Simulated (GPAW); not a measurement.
TiAu:

```xyz
2
Lattice="2.9865 0.0000 0.0000 -1.4932 2.5864 0.0000 0.0000 0.0000 4.5540" Properties=species:S:1:pos:R:3 pbc="T T T"
Au    0.0000    1.7242    2.2770
Ti    0.0000    0.0000    0.0000
```

Measurements of this composition are mostly on another form, of space group No. 51.

| Item | Value |
| --- | --- |
| Program | GPAW 26.7.0 |
| Task | single point |
| Functional | PBEsol |
| Potentials or basis | PAW data sets generated in the run's folder for this functional |
| Cutoff | 600 eV |
| Basis | pw |
| k mesh | 10 × 10 × 6 |
| Occupations | fermi-dirac, width 0.05 eV |
| Spin | no spin polarisation |

On this cell: pressure -6.6 GPa; largest force under 0.003 eV/Å; band gap on the k mesh none (metal or under the smearing width).

The same run follows on a disturbed copy (atoms moved at random, drawn with an rms of 0.05 Å):

```
Au Ti
1.0
     2.98648    0.00000    0.00000
    -1.49324    2.58636    0.00000
     0.00000    0.00000    4.55402
Au Ti
1 1
Direct
  0.32064 0.65722 0.50385
  0.01452 0.01342 0.99395
```

What does the disturbed cell give?

The energy (extrapolated to zero smearing) moves by +5.9 meV/atom; pressure -6.4 GPa; largest force 0.290 eV/Å; band gap on the k mesh none (metal or under the smearing width).

Forces on the atoms (eV/Å):
```
Au   0.093  0.130 -0.242
Ti  -0.093 -0.130  0.242
```

Stress tensor (GPa, compression positive):
```
-7.06 -0.65 -0.07
-0.65 -5.49 -0.12
-0.07 -0.12 -6.58
```

Caveats: with these Cu and Au data sets, volumes or pressures lay over 1.5 % or 2 GPa off other programs in two to four cells of ten.

Of two timed runs behind this (PBEsol single point; inputs of 2 atoms), the shorter took 36 s of wall time and the longer 2.9 min, on one thread of Arm Neoverse V2. The hosts were shared with other jobs.
